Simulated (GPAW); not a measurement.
The system is CaF3.

```
CELL_PARAMETERS angstrom
-1.89941 1.89941 3.22268
1.89941 -1.89941 3.22268
1.89941 1.89941 -3.22268
ATOMIC_POSITIONS crystal
Ca 0.00000 0.00000 0.00000
F 0.50000 0.50000 0.00000
F 0.25000 0.75000 0.50000
F 0.75000 0.25000 0.50000
```

The cell comes from a database or a generator and needn't be the stable form of this composition.

Base run:

- Program: GPAW 26.7.0
- Functional: PBEsol
- Potentials or basis: PAW data sets generated in the run's folder for this functional
- Cutoff: 800 eV
- Basis: pw
- k mesh: 10 × 10 × 10
- Occupations: fermi-dirac, width 0.05 eV
- Spin: no spin polarisation

Its results: band gap on the k mesh none (metal or under the smearing width); pressure -5.2 GPa.

Problem. The run is repeated on the same cell with these changes: cutoff from 800 eV to 600 eV; k mesh from 10 × 10 × 10 to 8 × 8 × 8. What comes out?

Solution. Band gap on the k mesh none (metal or under the smearing width); pressure -3.5 GPa.

Caveats: an odd number of electrons without spin polarisation forces a metal; a magnetic or distorted state may lie lower; the cutoff is short for stress and forces, so pressures can be off by a GPa or more (some runs).

Cost: of two timed runs behind this (PBEsol single point; inputs of 4 atoms), the shorter needed 58 s of wall time and the longer 2.9 min, on one thread of Arm Neoverse V1 or Arm Neoverse V2. The hosts were shared, so the times are rough.
